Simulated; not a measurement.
## Notes on RuCl3

```
Cl Ru
1.0
     6.12258    0.00000    0.00000
    -3.06129    5.30231    0.00000
     0.00000    0.00000    5.65076
Cl Ru
6 2
Direct
  0.31000 0.00000 0.25000
  0.31000 0.31000 0.75000
  0.00000 0.31000 0.25000
  0.69000 0.00000 0.75000
  0.69000 0.69000 0.25000
  0.00000 0.69000 0.75000
  0.00000 0.00000 0.00000
  0.00000 0.00000 0.50000
```

The numbers come from plane-wave PAW DFT: r2SCAN, no spin polarisation, 500 eV, 7×7×6 Γ-centred k points, fermi-dirac occupations (width 0.0239 eV). Nothing was relaxed.

Task: Which atom feels the largest force, and which way?

Result: The largest is on Cl4 (and as large on other atoms): 0.18 eV/Å, components (0.18, 0.00, 0.00). It makes 37° with the line to a nearest neighbour, Ru7 at 2.37 Å, pointing towards it.

Task: How is the charge shared?

Result: Bader charges in e: Ru +1.13, Cl -0.38. In the mean Ru gives up most and Cl takes most.

Task: What happens at the Fermi level?

Result: It is a metal, with about 6.2 states/eV a cell as the mean within 0.25 eV of the Fermi level, mostly Ru d (63 %) and Cl p (36 %).

Task: Describe some of the short contacts.

Result: Cl–Ru at 2.37 Å: least valence density 0.54 e/Å³ and ELF 0.21 there. These are pseudo-fields; inside the PAW spheres they differ from the all-electron ones.

Origin: a database entry at a rescaled volume. Caveats: many states at the Fermi level without spin polarisation, so a magnetic state may lie lower; correlation that this level lacks may open a gap in such a compound.

The run behind this (8 atoms in its input) needed 2.5 min of wall time on one thread (processor not recorded). The program was a development build.
